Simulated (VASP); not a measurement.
# ZnSe: convergence, self-consistent run

ZnSe, P1 (no. 1), 2 atoms in the cell. PBE; PAW potentials Se, Zn (PBE set). VASP 6.6.1. The atoms are moved at random off their ideal places.

Wanted: energy within 1 meV/atom; forces within 0.005 eV/Å; pressure within 0.1 GPa.

POSCAR:
```
ZnSe
1.0
    0.0000000000      2.8338000000      2.8338000000
    2.8338000000      0.0000000000      2.8338000000
    2.8338000000      2.8338000000      0.0000000000
Se Zn
1 1
Direct
    0.7493820000      0.7497150000      0.7503440000
    0.0028930000     -0.0010200000     -0.0022980000
```

## FFT grids and symmetry tolerance typed by hand

| FFT grids and symmetry tolerance typed by hand | Energy less reference (meV/atom) | Forces, largest deviation (eV/Å) | Pressure (GPa) | SCF iterations |
|---|---|---|---|---|
| default | 0.0 | 0.0000 | 2.37 | 13 |
| NGX, NGY, NGZ = 40, 40, 40 | 0.0 | 0.0002 | 2.36 | 13 |
| NGX, NGY, NGZ = 24, 24, 24 | 0.0 | 0.0007 | 2.36 | 13 |
| NGX, NGY, NGZ = 20, 20, 20 | -0.1 | 0.0004 | 2.38 | 13 |
| NGX, NGY, NGZ = 18, 18, 18 | -0.4 | 0.0025 | 2.38 | 13 |
| NGXF, NGYF, NGZF = 46, 46, 46 | 0.0 | 0.0007 | 2.36 | 13 |
| NGXF, NGYF, NGZF = 90, 90, 90 | 0.0 | 0.0002 | 2.36 | 13 |
| SYMPREC = 0.001 | 0.2 | 0.0050 | 2.37 | 13 |
| SYMPREC = 1e-08 | 0.0 | 0.0000 | 2.37 | 13 |
| EWALD_CUTOFF = 2.0 | -1665.3 | 0.0852 | -31.78 | 13 |
| EWALD_CUTOFF = 8.0 | 0.0 | 0.0000 | 2.37 | 13 |

Chosen: NGX, NGY, NGZ = 20, 20, 20; it ran faster than the first row here, though the host's load varied.

## The input

INCAR:
```
PREC = Accurate
ENCUT = 520
EDIFF = 1E-7
ISMEAR = 0
SIGMA = 0.02
LREAL = F
LASPH = T
ALGO = Normal
NELM = 100
ISIF = 2
LWAVE = F
LCHARG = F
NGX = 20
NGY = 20
NGZ = 20
```

KPOINTS:
```
k-points
0
Gamma
  7 7 7
```

Commands:
```
cat potpaw_PBE.64/Se/POTCAR potpaw_PBE.64/Zn/POTCAR > POTCAR
mpirun -np 1 vasp_std > vasp.out
```

The chosen input took VASP 6.6.1 16 s on 1 core (Intel Xeon 6975P-C (Granite Rapids)), a shared host.

## An input that fails: an FFT grid typed too coarse

It runs to its end, but against the unchanged starting input it is off by 8.0 meV/atom in the energy, 0.0109 eV/Å in the forces, 0.21 GPa in the pressure.

Changes against the starting input:
```
+ NGX = 12
+ NGY = 12
+ NGZ = 12
```
